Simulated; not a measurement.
Optical constants of BP

Level of theory: DFT PBE, scalar-relativistic, plane waves, PAW. Settings: 420 eV plane-wave cutoff, Γ-centred 12×12×6 mesh, Gaussian smearing of 0.01 eV. No spin polarisation.

The cell, relaxed at this level:
```
B P
1.0
     3.19974    0.00000    0.00000
    -1.59987    2.77106    0.00000
     0.00000    0.00000    5.30562
B P
2 2
Direct
  0.66667 0.33333 0.50038
  0.33333 0.66667 0.00038
  0.66667 0.33333 0.87462
  0.33333 0.66667 0.37462
```

Independent-particle response (no local fields, no excitons) on a 18×18×8 mesh, broadened by 0.1 eV. Light polarised along y. The bands above those solved add 0.03 to ε₁ at zero frequency; that share is added as a constant.

(1) Tabulate ε₁ and ε₂ against photon energy.

(2) Where is the highest local maximum of ε₂ between 0.3 and 12 eV?

(3) How do the static value and the gaps compare?

Results:

(1)
```tsv
E (eV)	ε₁	ε₂
0.2	9.31	0.00
0.6	9.39	0.00
1.0	9.54	0.00
1.4	9.79	0.00
1.8	10.14	0.00
2.2	10.65	0.00
2.6	11.36	0.00
3.0	12.48	0.05
3.4	13.89	0.82
3.8	15.25	1.35
4.2	17.56	1.90
4.6	22.25	2.73
5.0	36.77	13.59
5.4	21.58	35.39
5.8	-1.34	33.72
6.2	-7.56	23.16
6.6	-8.86	16.80
7.0	-8.05	12.12
7.4	-6.92	9.68
7.8	-6.38	8.17
8.2	-5.73	6.70
8.6	-5.48	6.29
9.0	-5.36	4.78
9.4	-4.75	3.88
9.8	-4.31	3.33
10.2	-3.76	2.78
10.6	-3.42	2.59
11.0	-3.07	2.14
11.4	-2.72	2.07
11.8	-2.66	1.87
```

(2) At 5.5 eV, where ε₂ = 40.0.

(3) ε₁(0) = 9.30; on the self-consistent k mesh the Kohn–Sham gap is 1.08 eV and the least direct gap 2.74 eV.

This wurtzite form isn't the usual stable structure of the compound.

Cost: 1 run of about 0.96 core-minutes, on AMD EPYC 9R45 (Zen 5) (shared hosts).